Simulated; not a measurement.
# Cs₂CO₃, one structure, two calculations

Cell: a COD entry, ions relaxed with PBE at fixed cell.

```cif
data_Cs2CO3
_symmetry_space_group_name_H-M 'P2_1/c'
_symmetry_Int_Tables_number 14
_cell_length_a 6.1200
_cell_length_b 10.2700
_cell_length_c 8.1400
_cell_angle_alpha 90.000
_cell_angle_beta 95.850
_cell_angle_gamma 90.000
loop_
_atom_site_label
_atom_site_type_symbol
_atom_site_symmetry_multiplicity
_atom_site_Wyckoff_symbol
_atom_site_fract_x
_atom_site_fract_y
_atom_site_fract_z
Cs1 Cs 4 e 0.2454 0.4138 0.6733
Cs5 Cs 4 e 0.2566 0.7929 0.5202
C C 4 e 0.2410 0.4238 0.2612
O13 O 4 e 0.0712 0.3514 0.2825
O17 O 4 e 0.2553 0.5400 0.3265
O21 O 4 e 0.3955 0.3811 0.1771
```

One atom of each set is listed.

First run. Method: Kohn–Sham DFT, PBE, plane waves and PAW, scalar-relativistic, 420 eV cutoff, Γ-centred 4×3×3 k-points, Fermi–Dirac smearing 0.02 eV.

```
site  V_zz (10²¹ V/m²)     η
 Cs1             10.92  0.28
 Cs5              9.13  0.45
   C              2.51  0.05
 O13            -12.05  0.93
 O17            -11.98  0.96
 O21            -12.15  0.87
```

Second run. The same atoms and settings, except that the functional is r2SCAN and the cutoff is 500 eV.

(1) Given the first result, estimate the second.

Answers

(1) 

```csv
site,V_zz,η,change of V_zz
Cs1,11.24,0.28,+0.32
Cs5,9.64,0.43,+0.51
C,2.98,0.05,+0.47
O13,-12.57,0.93,-0.52
O17,-12.49,0.97,-0.51
O21,-12.67,0.86,-0.52
```

The largest change of V_zz is on O13, from -12.05 to -12.57. In per cent, |V_zz| changes by +3 to +6 on Cs, +19 on C, +4 on O (all sites that start above 0.5).

Without spin–orbit coupling (the program notes it for Cs) the gradients can shift by some per cent, and by up to a factor of two, as the program warns.
For the second run: The largest force is 0.6 eV/Å, so the atoms aren't at the calculated equilibrium and relaxing them would move these values.

Cost: of two timed runs behind this (inputs of 24 atoms), the shorter took 2.3 min of wall time and the longer 13 min, on one thread of Arm Neoverse V2. Launch command: `dft run input.yaml --threads 1 --pin off --max-ram 3072MiB --backend cpu --events-out ev --progress --plain --runs-dir out`. The hosts were shared, and the program was a development build.
